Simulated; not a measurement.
Sb:

```
Sb
1.0
    -4.03001    4.03001    2.02549
     4.03001   -4.03001    2.02549
     4.03001    4.03001   -2.02549
Sb
4
Direct
  0.65126 0.15126 0.80253
  0.15126 0.34874 0.50000
  0.34874 0.84874 0.19747
  0.84874 0.65126 0.50000
```

This isn't the form of Sb at room conditions, which is rhombohedral.

Base run:

```yaml
Program: an electronic-structure code
Functional: PBEsol
Potentials_or_basis: all-electron LAPW, scalar-relativistic
Cutoff: 207 eV
Density_cutoff: 827 eV
Basis_error_allowed: 0.001 eV/atom
k_mesh: 7 × 7 × 7
Occupations: fermi-dirac, width 0.05 eV
Spin: no spin polarisation
```

Its results: pressure -0.7 GPa; largest force 0.044 eV/Å.

After a change of settings the same cell gave: pressure 0.7 GPa; largest force 0.071 eV/Å. Which change was it?
A. functional from PBEsol to r2SCAN; basis error allowed from 0.001 eV/atom to 0.002 eV/atom
B. potentials or basis from all-electron LAPW, scalar-relativistic to all-electron PAW datasets made for the crystal
C. basis error allowed from 0.001 eV/atom to 0.002 eV/atom
D. functional from PBEsol to LDA; basis error allowed from 0.001 eV/atom to 0.002 eV/atom

A.

Not every run made on this cell is shown here.

Run times: 5 timed runs behind this (inputs of 4 atoms) took 7.2 to 43 s of wall time each (median 40 s), on 2 threads of Arm Neoverse V1 or Arm Neoverse V2. Of these: PBEsol single point, 27 s; LDA band structure, 40 s; PBEsol band structure, 40 s; r2SCAN band structure, 43 s. This isn't a like-for-like benchmark. The hosts were shared with other jobs. The program was a development build.
